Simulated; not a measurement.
# BaHI: ab initio molecular dynamics

All numbers below come from DFT PBE, scalar-relativistic, plane waves, PAW. The runs took a 420 eV cutoff, a shifted (0.5, 0.0, 0.5 steps) 2×1×2 mesh and Fermi–Dirac smearing (0.1 eV). The mesh is coarse. Spin–orbit coupling is left out, which matters for the heavy elements here. No spin polarisation.

18 atoms, starting at 1.04 times the perfect crystal's volume (space group P4/nmm, the cell as given, not relaxed at this level); Nosé–Hoover thermostat at 1200 K, fixed cell; 39 steps of 0.25 fs. The run is short and not equilibrated.

First frame:

```
Ba H I
1.0
    -4.89153    4.89153    0.00000
     0.00000    0.00000   -7.97053
    -4.89153   -9.78307    0.00000
Ba H I
6 6 6
Direct
  0.50000 0.81000 0.50000
  0.83333 0.81000 0.16667
  0.16667 0.81000 0.83333
  0.00000 0.19000 0.50000
  0.33333 0.19000 0.16667
  0.66667 0.19000 0.83333
  0.33333 0.00000 0.66667
  0.66667 0.00000 0.33333
  0.00000 0.00000 0.00000
  0.16667 0.00000 0.33333
  0.50000 0.00000 0.00000
  0.83333 0.00000 0.66667
  0.50000 0.32000 0.50000
  0.83333 0.32000 0.16667
  0.16667 0.32000 0.83333
  0.00000 0.68000 0.50000
  0.33333 0.68000 0.16667
  0.66667 0.68000 0.83333
```

- Mean temperature over the second half: 973 K
- Mean pressure over the second half (kinetic part included): -0.4 GPa
- Mean potential energy above the perfect crystal (as given, at volume ratio 1; besides heat the difference comes from the volume, 4 % larger, and the crystal's own forces of up to 0.40 eV/Å; its own run had another smearing, without effect beside its gap): 33 meV/atom
- Drift of the conserved energy over the run: 0.0083 meV/atom
- Mean-square drift of Ba from first to last step (mean shift of all atoms removed): 0.01 Å²
- Mean-square drift of H from first to last step (mean shift of all atoms removed): 0.18 Å²
- Mean-square drift of I from first to last step (mean shift of all atoms removed): 0.01 Å²

Pair distribution functions g(r), second half of the run, up to half the cell's height:

```csv
r (Å),Ba-H,H-H,H-I
2.35,0.0,0.0,0.0
2.45,1.2,0.0,0.0
2.55,0.9,0.0,0.0
2.65,5.6,0.0,0.0
2.75,7.4,0.0,0.0
2.85,5.4,0.2,0.4
2.95,8.2,1.4,0.5
3.05,4.4,2.5,0.4
3.15,1.8,1.4,0.6
```

Along the run (potential energy from its first value; pressure with the kinetic part):

| t (fs) | T (K) | ΔE_pot (meV/atom) | P (GPa) |
| --- | --- | --- | --- |
| 0.00 | 1200 | 0.0 | -0.5 |
| 0.25 | 1200 | 0.0 | -0.5 |
| 0.50 | 1199 | 0.2 | -0.5 |
| 0.75 | 1197 | 0.4 | -0.5 |
| 1.00 | 1195 | 0.7 | -0.5 |
| 1.25 | 1192 | 1.0 | -0.5 |
| 1.50 | 1188 | 1.5 | -0.5 |
| 1.75 | 1184 | 2.0 | -0.5 |
| 2.00 | 1179 | 2.5 | -0.5 |
| 2.25 | 1174 | 3.2 | -0.5 |
| 2.50 | 1168 | 3.9 | -0.5 |
| 2.75 | 1162 | 4.7 | -0.5 |
| 3.00 | 1155 | 5.5 | -0.5 |
| 3.25 | 1147 | 6.4 | -0.5 |
| 3.50 | 1139 | 7.4 | -0.5 |
| 3.75 | 1131 | 8.4 | -0.5 |
| 4.00 | 1122 | 9.5 | -0.5 |
| 4.25 | 1113 | 10.7 | -0.5 |
| 4.50 | 1103 | 11.9 | -0.5 |
| 4.75 | 1093 | 13.1 | -0.5 |
| 5.00 | 1082 | 14.4 | -0.5 |
| 5.25 | 1072 | 15.7 | -0.5 |
| 5.50 | 1061 | 17.0 | -0.5 |
| 5.75 | 1049 | 18.4 | -0.4 |
| 6.00 | 1038 | 19.8 | -0.4 |
| 6.25 | 1026 | 21.2 | -0.4 |
| 6.50 | 1014 | 22.7 | -0.4 |
| 6.75 | 1002 | 24.1 | -0.4 |
| 7.00 | 990 | 25.6 | -0.4 |
| 7.25 | 978 | 27.1 | -0.4 |
| 7.50 | 966 | 28.6 | -0.4 |
| 7.75 | 954 | 30.0 | -0.4 |
| 8.00 | 942 | 31.5 | -0.4 |
| 8.25 | 930 | 32.9 | -0.4 |
| 8.50 | 919 | 34.4 | -0.4 |
| 8.75 | 907 | 35.8 | -0.4 |
| 9.00 | 896 | 37.1 | -0.4 |
| 9.25 | 885 | 38.5 | -0.4 |
| 9.50 | 875 | 39.8 | -0.3 |
| 9.75 | 864 | 41.0 | -0.3 |

Cost: 1 run of about 4.5 core-minutes (earlier runs that led there not counted), on Intel Xeon 6975P-C (Granite Rapids) (shared hosts).